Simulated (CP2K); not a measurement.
NiI2:

```
I Ni
1.0
     6.91967    0.00000    0.00000
     5.82514    3.73492    0.00000
     5.82514    1.70708    3.32198
I Ni
2 1
Direct
  0.75000 0.75000 0.75000
  0.25000 0.25000 0.25000
  0.00000 0.00000 0.00000
```

Program: CP2K 2026.2. Alike in all runs: task band structure; spin collinear, ferromagnetic start; cell as given; k mesh 8 × 8 × 8.

Problem. Order these runs on this cell by their band gap on the k mesh, lowest first.
A. level SCAN; potentials or basis POTENTIAL_UZH I GTH-SCAN-q7, Ni GTH-SCAN-q18; TZVP-MOLOPT-SCAN-GTH, TZVP-MOLOPT-SR-GTH basis; smearing fermi-dirac 0.05 eV; EPS_DEFAULT 1.0E-9; points a segment of the path (NPOINTS) 6; bands added on the path 4; CUTOFF of the grids 850 Ry
B. level TASK; potentials or basis POTENTIAL_UZH I GTH-SCAN-q7, Ni GTH-SCAN-q18; TZVP-MOLOPT-SCAN-GTH, TZVP-MOLOPT-SR-GTH basis; smearing fermi-dirac 0.0259 eV; EPS_DEFAULT 1.0E-10; points a segment of the path (NPOINTS) 8; bands added on the path 2; CUTOFF of the grids 850 Ry
C. level LDA; potentials or basis GTH_POTENTIALS I GTH-PADE-q7, Ni GTH-PADE-q18; TZVP-MOLOPT-PBE-GTH, TZVP-MOLOPT-SR-GTH basis; smearing fermi-dirac 0.1 eV; EPS_DEFAULT 1.0E-10; points a segment of the path (NPOINTS) 10; bands added on the path 6; CUTOFF of the grids 600 Ry

Solution. C (metal), B (1.06 eV), A (1.35 eV).

Caveats: the basis of atomic orbitals isn't converged, which shifts pressures, moduli and gaps; spin-orbit coupling is left out, which moves the levels of the heavy elements (some runs); semilocal functionals often make such compounds metallic where correlation or magnetic order opens a gap, which also shifts bond lengths (some runs); forces of over 1 eV/Å show positions far from the minimum, so gaps and moduli don't describe the material at rest (some runs).

A k mesh can miss the band edges.

Not every run made on this cell is shown here.

Wall times with 3 atoms in the input: LDA band structure, 3.7 min on one thread of Intel Xeon Platinum 8375C (Ice Lake); SCAN band structure, 9.1 min on one thread of Arm Neoverse V2; TASK band structure, 11 min on one thread of Arm Neoverse V2. Launch command: `OMP_NUM_THREADS=1 cp2k.psmp -i nii2_bands.inp -o nii2_bands.out`. Each time covers all that its run computed. The hosts were shared with other jobs, which can slow a run.
